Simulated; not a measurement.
**Ca2CuCl2O2, relaxed**

Aim: in Ca2CuCl2O2, a structure type of another compound, with these elements put in, relax cell and atoms, then read levels, charges and fields where it ends.

Method: DFT, PBEsol, no spin polarisation, plane waves, PAW.

The structure is tetragonal, space group I4/mmm (No. 139). Conventional cell: a = 3.730 Å, b = 3.730 Å, c = 16.617 Å, α = 90.00°, β = 90.00°, γ = 90.00°. Around Cu (site symmetry 4/mmm) lie 4 O at 1.86 Å. O (site symmetry mmm) is surrounded by 2 Cu at 1.86 Å and 4 Ca at 2.39 Å. Around Ca (site symmetry 4mm) lie 4 O at 2.39 Å and 4 Cl at 2.96 Å. Cl (site symmetry 4mm) has 1 Cu at 2.84 Å and 4 Ca at 2.96 Å as nearest neighbours.

Coordinates:

```xyz
7
Lattice="0.0000 3.7297 0.0000 3.7297 0.0000 0.0000 1.8649 1.8649 -8.3084" Properties=species:S:1:pos:R:3 pbc="T T T"
Cu    0.0000    0.0000    0.0000
O     0.0000    1.8649    0.0000
O     1.8649    0.0000    0.0000
Ca    1.8649    1.8649   -1.5005
Ca    3.7297    3.7297   -6.8079
Cl    1.8649    1.8649   -5.4719
Cl    3.7297    3.7297   -2.8365
```

It starts from an earlier solution of the starting cell (checkpoint.read).

The structure above is the start of the run; the results belong to its end.

| quantity | value |
| --- | --- |
| moves | 8 |
| energy gained | 25.8 meV/atom |
| largest move | 0.21 Å (Ca) |
| space group (0.01 Å), before / after | I4/mmm / I4/mmm |
| cell | a = 3.823 Å, b = 3.823 Å, c = 7.950 Å, α = 76.09°, β = 76.09°, γ = 90.00° |
| volume | 15.61 Å³/atom (-5.5 %) |
| pressure at the end | -0.01 GPa |
| formation energy (elements from separate runs) | -2.13 eV/atom |
| character | metal |
| density of states, mean within 0.25 eV of the Fermi level | 0.99 per eV per cell |
| Bader charges | Cu +0.97, O -1.24, Ca +1.54, Cl -0.79 e |

In words: The volume shrank by 5.5 %, and the largest move of an atom is 0.21 Å apart from the change of the cell; the energy fell by 25.8 meV per atom. The shape changed more than that tells: the edges moved by +2, +2, -9 %. With 16 symmetry operations imposed, the end may be a saddle point towards distortions that break them. The cell is metallic; within 0.25 eV of the Fermi level the density of states averages 0.99 per eV per cell, mostly Cu d (50 %) and O p (37 %). By Bader's partition Ca gives up most (+1.54 e) and O takes most (-1.24 e). Against the elements' reference phases (Cu fcc, O2 molecule, Ca fcc, Cl2 molecule; separate runs with the same functional) the formation energy is -2.13 eV per atom, a bound cell by that test.

A measured lattice constant c of Ca2CuCl2O2 is 15.0412 Å (300 K; quoted in “Resonant inelastic X-ray scattering study of spin-wave excitations in the cuprate parent compound Ca2CuO2Cl2”, 2016, arxiv:1610.08383); the calculated 14.953 Å misses it by -0.6 %. The calculation has no thermal expansion or zero-point motion, which count for tenths of a per cent.

Caveats: an odd count of electrons without spin polarisation forces a partly filled band; a 3d oxide or halide that comes out metallic without a U or exact exchange, which may be an insulator in nature.

Q: Write an input and a launch command for the first run that leads to these results.

One input that does so (others would too):

input.yaml

```yaml
crystal:
  lattice:
    - [0.0, 3.729746, 0.0]
    - [3.729746, 0.0, 0.0]
    - [1.864873, 1.864873, -8.30843]
  atoms:
    - { symbol: Cu, position: [0.0, 0.0, 0.0] }
    - { symbol: O, position: [0.5, 0.0, 0.0] }
    - { symbol: O, position: [0.0, 0.5, 0.0] }
    - { symbol: Ca, position: [0.4097, 0.4097, 0.1806] }
    - { symbol: Ca, position: [0.5903, 0.5903, 0.8194] }
    - { symbol: Cl, position: [0.1707, 0.1707, 0.6586] }
    - { symbol: Cl, position: [0.8293, 0.8293, 0.3414] }
  symmetry: { tolerance: 0.0003 }
kpoints:
  mp_grid: { grid: [6, 6, 6], shift: [0, 0, 0] }
magnetization:
  spin_polarized: false
scf:
  occupations: { method: fermi_dirac }
  lower_state_search: "off"
hamiltonian:
  pseudopotentials: { kind: paw }
  xc: pbesol
basis:
  ecutwfc: 420
  fft_grid_basis: typed
relax:
  max_steps: 80
  cell: { p_target: 0.0 }
  f_tol: 0.03
output:
  forces: true
  stress: true
  eigenvalues: true
  bader: true
  populations: true
  elf: true
  write_potential: true
  volumetric_format: npy
  dos:
    e_range: [-12, 8]
    de: 0.05
    projected: { site_lists: { Ca: [Ca], Cl: [Cl], Cu: [Cu], O: [O] } }
checkpoint:
  read: saved_state
```

The run is started by

```bash
> dft run input.yaml --threads 2 --pin off --max-ram 2560MiB --backend cpu --events-out ev --progress --plain --runs-dir out
```

Time and hardware: the run behind this (7 atoms in its input) took 52 s of wall time on 2 threads (processor not recorded). The program was a development build.
